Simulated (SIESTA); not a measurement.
The system is TiRh.

```
CELL_PARAMETERS angstrom
2.98800 0.00000 0.00000
0.00000 2.98800 0.00000
0.00000 0.00000 3.35000
ATOMIC_POSITIONS crystal
Rh 0.00000 0.00000 0.00000
Ti 0.50000 0.50000 0.50000
```

| Quantity | Value |
| --- | --- |
| Program | SIESTA 5.4.2 |
| Task | single point |
| Functional | PBE |
| Potentials or basis | PseudoDojo 0.4 standard (PBE files) |
| Basis | DZP (energy shift 0.003 Ry; two zetas on semicore shells) |
| Grid cutoff | 800 Ry |
| Energy shift | 0.003 Ry |
| k mesh | 9 × 9 × 8 |
| Occupations | fermi-dirac, width 0.05 eV |
| Spin | no spin polarisation |

On this cell: pressure 1.4 GPa; largest force under 0.003 eV/Å; band gap on the k mesh none (metal or under the smearing width).

The same run follows on a disturbed copy (atoms moved at random, drawn with an rms of 0.05 Å):

```
Rh Ti
1.0
     2.98800    0.00000    0.00000
     0.00000    2.98800    0.00000
     0.00000    0.00000    3.35000
Rh Ti
1 1
Cartesian
  -0.0199 0.0004 0.0289
  1.4587 1.4967 1.7051
```

What does the disturbed cell give?

The energy (extrapolated to zero smearing) moves by +0.3 meV/atom; pressure 1.4 GPa; largest force 0.075 eV/Å; band gap on the k mesh none (metal or under the smearing width).

Forces in eV/Å, atoms in the order of the input:
```
Rh  -0.074  0.011  0.007
Ti   0.071 -0.011 -0.006
```

Stress tensor (GPa, compression positive):
```
 0.60  0.00 -0.01
 0.00  0.71  0.00
-0.01  0.00  2.90
```

Caveats: the basis of atomic orbitals isn't converged, which shifts pressures, moduli and gaps.

Time and hardware: of two timed runs behind this (PBE single point; inputs of 2 atoms), the shorter needed 87 s of wall time and the longer 99 s, on one thread of Arm Neoverse V1. Launch command: `siesta TiRh.fdf > TiRh.out 2>&1`. The hosts were shared with other jobs, which can slow a run.
